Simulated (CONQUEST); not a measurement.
# Ge under changes of volume

One of the cells (22.639 Å³/atom); the others are scaled copies at fixed shape and fractional positions:

```
Ge
1.0
     4.00068    0.00000    0.00000
     0.00000    4.00068    0.00000
     0.00000    0.00000    5.65782
Ge
4
Direct
  0.00000 0.50000 0.25000
  0.50000 0.00000 0.75000
  0.00000 0.00000 0.50000
  0.50000 0.50000 0.00000
```

```yaml
Program: CONQUEST 1.3
Functional: PBE
Potentials_or_basis: PseudoDojo NC PBE, DZP, grid of 40 × 40 × 60 points
k_mesh: 7 × 7 × 5
Occupations: fermi-dirac, width 0.05 eV
Spin: no spin polarisation
```

| volume (Å³/atom) | energy over the lowest point (meV/atom) | pressure (GPa) | gap on the mesh (eV) |
| --- | --- | --- | --- |
| 21.281 | 73.69 | 9.8 | 0.44 |
| 21.733 | 48.70 | 7.6 | 0.38 |
| 22.186 | 30.10 | 5.7 | 0.21 |
| 22.639 | 16.29 | 4.2 | none |
| 23.092 | 6.67 | 2.7 | none |
| 23.545 | ? | ? | ? |
| 23.997 | 0.00 | -0.1 | none |

Question: What does the run at 23.545 Å³/atom give?

Answer: Energy over the lowest point 1.05 meV/atom; pressure 1.1 GPa; gap on the mesh none.

Worked out: A Birch-Murnaghan fit of order 3 (a polynomial in V^(-2/3)) to the other rows has its minimum at 24.00 Å³/atom with B0 = V·E''(V) = 60 GPa and B' = 5.3. It gives 1.61 meV/atom at 23.545 Å³/atom, against the run's 1.05, and -dE/dV = 1.2 GPa, against 1.1.

Energies are extrapolated to zero smearing.

Caveats: the basis of atomic orbitals isn't converged, which shifts pressures, moduli and gaps; the run breaks the cell's symmetry a little (some runs); an odd mesh through Γ misses points on the zone boundary, where band edges often lie (some runs). Spin-orbit coupling on Ge is left out.

A gap of «none» marks a metal or a gap under the smearing width.

Cost: 7 timed runs behind this (PBE equation of state) took 51 to 58 s of wall time each (median 53 s), on one thread of AMD EPYC 7B13 (Zen 3). Launch command: `Conquest`. The hosts were shared with other jobs.
